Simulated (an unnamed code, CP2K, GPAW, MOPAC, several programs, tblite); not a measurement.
# CdIn2Se4: cheap methods against density-functional theory

Aim: run CdIn2Se4 through methods of unlike cost and see what each gets.

Computed with MOPAC, tblite, CP2K, the unnamed code, GPAW (versions at each run) (no spin polarisation, static lattice; gaps from single points on the cell relaxed beforehand with r²SCAN, unless a step's input says otherwise).

## Step 1: The structure to begin with

It takes space group I-4 (No. 82, tetragonal). The conventional cell has a = 5.941 Å, b = 5.941 Å, c = 11.659 Å, α = 90.00°, β = 90.00°, γ = 90.00°. Cd (site symmetry -4) has 4 Se at 2.67 Å in its first shell of neighbours. In (site symmetry -4) has 4 Se at 2.61 Å in its first shell of neighbours. Se (site symmetry 1) is surrounded by 2 In at 2.61 Å and 1 Cd at 2.67 Å.

As a file:

```xyz
7
Lattice="-2.9706 2.9706 5.8293 2.9706 -2.9706 5.8293 2.9706 2.9706 -5.8293" Properties=species:S:1:pos:R:3 pbc="T T T"
Cd    0.0000    0.0000    0.0000
In    0.0000    0.0000    5.8293
In    2.9706    0.0000    2.9146
Se    1.4092    4.3276    1.5852
Se    1.3570    1.5614    4.2441
Se    1.6137    1.4092   -1.5852
Se    1.5614   -1.3570    7.4145
```

The structure type (database structure) is imposed and need not be the compound's stable one.

**Question.** The methods are PM6, PM7, GFN2-xTB (tblite), PBE/DZVP, PBE/SZV, coarse PBE, GLLB-SC, PBE, r2SCAN. What gap does r2SCAN give on this cell, and which other methods (full PBE left aside) come nearest to r2SCAN and farthest in gap, volume and bulk modulus?

| quantity | value |
| --- | --- |
| r2SCAN | gap 1.46 eV, 29.40 Å³/atom, B₀ 53 GPa |
| gap: nearest and farthest of the other methods | PBE/SZV (-0.37 eV), PM7 (+4.33 eV) |
| volume: nearest and farthest of the other methods | GFN2-xTB (tblite) (-0.7 %), PBE/SZV (+11.7 %) |
| bulk modulus: nearest and farthest of the other methods | PBE/DZVP (-15 %), GFN2-xTB (tblite) (-29 %) |

What this shows: Among the 7 methods compared for the gap (full PBE left aside), PBE/SZV is nearest to r2SCAN and PM7 farthest. Among the 4 methods compared for the volume (full PBE left aside), GFN2-xTB (tblite) is nearest to r2SCAN and PBE/SZV farthest. For the bulk modulus, of the 4 methods compared (full PBE left aside), PBE/DZVP comes nearest to r2SCAN and GFN2-xTB (tblite) is farthest. A minimal basis or a coarse cutoff and mesh shifts results by its own error, so closeness to r2SCAN can be chance. Cluster runs see only the k-points that fold onto the zone centre, so their gaps can miss the band edges. GLLB-SC is compared with its derivative discontinuity added. No volume is given for PM6, coarse PBE, which can hide a larger miss. CPU times: 2.1 min (GLLB-SC). r2SCAN is a yardstick, not the truth: it usually gives gaps below the measured ones. Spin-orbit coupling is left out throughout.

Hardware for the timed runs behind this: 1 to 2 threads of Arm Neoverse V2. The hosts were shared with other jobs. The unnamed code was a development build.
